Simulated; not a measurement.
## Mg2PClO4 — quadrupolar parameters

The cell is a Materials Project structure (computed, not necessarily an observed phase), atoms as given.

```xyz
32
Lattice="11.0679 0.0000 0.0000 0.0000 8.0107 0.0000 0.0000 0.0000 4.8650" Properties=species:S:1:pos:R:3 pbc="T T T"
Mg    4.1226    1.3080    2.4675
Mg    6.9453    6.7027    0.0351
Mg    6.8810    3.2174    0.0026
Mg    1.4114    5.3133    0.0351
Mg    9.6566    2.6974    2.4675
Mg    9.7209    7.2227    2.4351
Mg    1.3470    0.7879    0.0026
Mg    4.1869    4.7933    2.4351
P     9.2268    0.9653    4.6356
P     1.8412    7.0454    2.2031
P     3.6928    3.0400    4.6356
P     7.3751    4.9706    2.2031
Cl    0.6876    3.0284    1.2534
Cl   10.3804    4.9823    3.6859
Cl    4.8464    7.0338    3.6859
Cl    6.2216    0.9769    1.2534
O     8.0747    3.6865    1.6895
O     8.1138    6.2349    1.6924
O     7.2143    4.9635    3.7397
O     2.9542    1.7758    4.1248
O    10.6025    0.9864    3.8764
O     3.8536    3.0472    1.3073
O     1.6804    7.0525    3.7397
O     2.9932    4.3242    4.1220
O     5.0685    3.0189    3.8764
O     2.5798    5.7811    1.6924
O     5.9994    4.9918    1.4439
O     9.3876    0.9582    1.3073
O     0.4654    7.0243    1.4439
O     8.5272    7.6919    4.1220
O     8.4882    2.2296    4.1248
O     2.5407    0.3188    1.6895
```

Atom numbers follow the list; atoms alike are taken as one site, whose name carries the number of the first.

Method: Kohn–Sham DFT, r2SCAN, plane waves and PAW, scalar-relativistic, 500 eV cutoff, Γ-centred 3×3×5 k-points, Fermi–Dirac smearing 0.02 eV.

Conventions: |V_zz| ≥ |V_yy| ≥ |V_xx|, η = (V_xx − V_yy)/V_zz, C_Q = eQV_zz/h. Directions are in the Cartesian axes of the cell vectors above, for the atom listed; none is given where the gradient is under 0.02 or η is above 0.95.

```tsv
site	first atom	first shell	V_zz (10²¹ V/m²)	η	direction of V_zz (x, y, z)
Mg1	1	4 O at 2.02–2.41 Å, 2 Cl at 2.45–2.69 Å	-1.17	0.50	0.86 0.22 -0.47
Mg3	3	5 O at 2.03–2.45 Å, 1 Cl at 2.65 Å	-1.65	0.25	0.90 -0.18 0.40
P	9	4 O at 1.55–1.57 Å	1.00	0.48	0.94 -0.02 -0.35
Cl	13	3 Mg at 2.45–2.69 Å	-6.90	0.32	0.66 0.01 0.75
O17	17	1 P at 1.55 Å, 2 Mg at 2.02–2.12 Å	8.69	0.48	-0.44 0.82 0.37
O18	18	1 P at 1.55 Å, 2 Mg at 2.03–2.08 Å	8.85	0.45	0.47 0.80 -0.36
O19	19	1 P at 1.55 Å, 2 Mg at 2.11 Å; also 1 Mg at 3.30 Å	9.49	0.41	-0.11 0.00 0.99
O21	21	1 P at 1.57 Å, 1 Mg at 2.08 Å, angle 122°; also 2 Mg at 2.41–2.45 Å	8.17	0.28	0.87 0.02 -0.49
```

At O17, O18 and O19 V_zz points along its shortest bond, to P (within 3°) in each case. At Cl V_zz stands upright on the plane through its three neighbours (within 2°). At O21 V_zz points along the shorter of its two bonds, to P (within 1°).

The largest force is 0.5 eV/Å, so the atoms aren't at the calculated equilibrium and relaxing them would move these values.

Hardware: 1 thread of Arm Neoverse V1 (aarch64; 8 cores open to the job, memory cap 2.5 GiB, no GPU), a shared host with a load of 0.4 a core. Wall time 4.8 min, CPU time 4.8 min, peak memory 1.6 GiB.
